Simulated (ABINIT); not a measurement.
Crystal: TaSeS.

```xyz
3
Lattice="3.4333 0.0000 0.0000 -1.7167 2.9733 0.0000 0.0000 0.0000 6.3999" Properties=species:S:1:pos:R:3 pbc="T T T"
Ta    0.0000    0.0000    0.0678
Se    1.7167    0.9911    4.7610
S     0.0000    1.9822    1.5712
```

The cell comes from a database or a generator and needn't be the stable form of this composition.

Base run:

```yaml
Program: ABINIT 10.8.3 (patched build)
Functional: PBEsol
Potentials_or_basis: PseudoDojo NC SR PBEsol v0.4.1 standard
Cutoff: 1170 eV
k_mesh: 9 × 9 × 4
Occupations: fermi-dirac, width 0.05 eV
Spin: no spin polarisation
```

Its results: band gap on the k mesh none (metal or under the smearing width); pressure -4.4 GPa; largest force 0.421 eV/Å.

Q: The run is repeated on the same cell with these changes: functional from PBEsol to LDA; potentials or basis from PseudoDojo NC SR PBEsol v0.4.1 standard to JTH PAW LDA v2.0; cutoff from 1170 eV to 544 eV; valence electrons from 35 to 25. What comes out?

A: Band gap on the k mesh none (metal or under the smearing width); pressure -7.1 GPa; largest force 0.640 eV/Å.

Caveats: this functional lacks dispersion, which binds the layers, so the pressure and a relaxed spacing across them are unreliable (some runs).

Not every run made on this cell is shown here.

Wall time of the runs with 3 atoms in the input: LDA band structure, 1.9 min; PBEsol single point, 4.1 min. They ran on one thread of Arm Neoverse V2. Launch command: `abinit run.abi > log 2>&1`. This isn't a like-for-like benchmark. The hosts were shared with other jobs.
